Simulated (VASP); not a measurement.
# Energy difference of two geometries: k-point mesh in 8 materials

VASP 6.6.1, energy difference of two geometries. Wanted: energy difference within 2.5 meV/atom.

Each entry is the loosest tested value from which on all tighter ones lie within half of the tolerance of the tightest run of that material's series.

| Material | Functional | k mesh (largest spacing, 1/Å) |
|---|---|---|
| Ir (Fm-3m) | PBE | 16 × 16 × 16 (0.18) |
| Au (Fm-3m) | AM05 | 15 × 15 × 15 (0.18) |
| Al (Im-3m) | r2SCAN | 13 × 13 × 13 (0.21) |
| Cr (Im-3m) | r2SCAN | 14 × 14 × 14 (0.21) |
| PtS₂ (P-3m1) | PBE | 4 × 4 × 3 (0.51) |
| PbTe (Fm-3m) | revPBE | 3 × 3 × 3 (0.56) |
| KCl (Fm-3m) | AM05 | 3 × 3 × 3 (0.58) |
| Bi₂Se₃ (R-3m) | PBE | 3 × 3 × 3 (0.59) |

The spacing is the largest over the three reciprocal axes, with the factor 2π.

Timing: 8 timed runs behind this needed 7.8 min to 2.1 h of wall time each (median 15 min), on 1 to 8 MPI ranks of various AMD EPYC and Intel Xeon processors. The hosts were shared with other jobs.
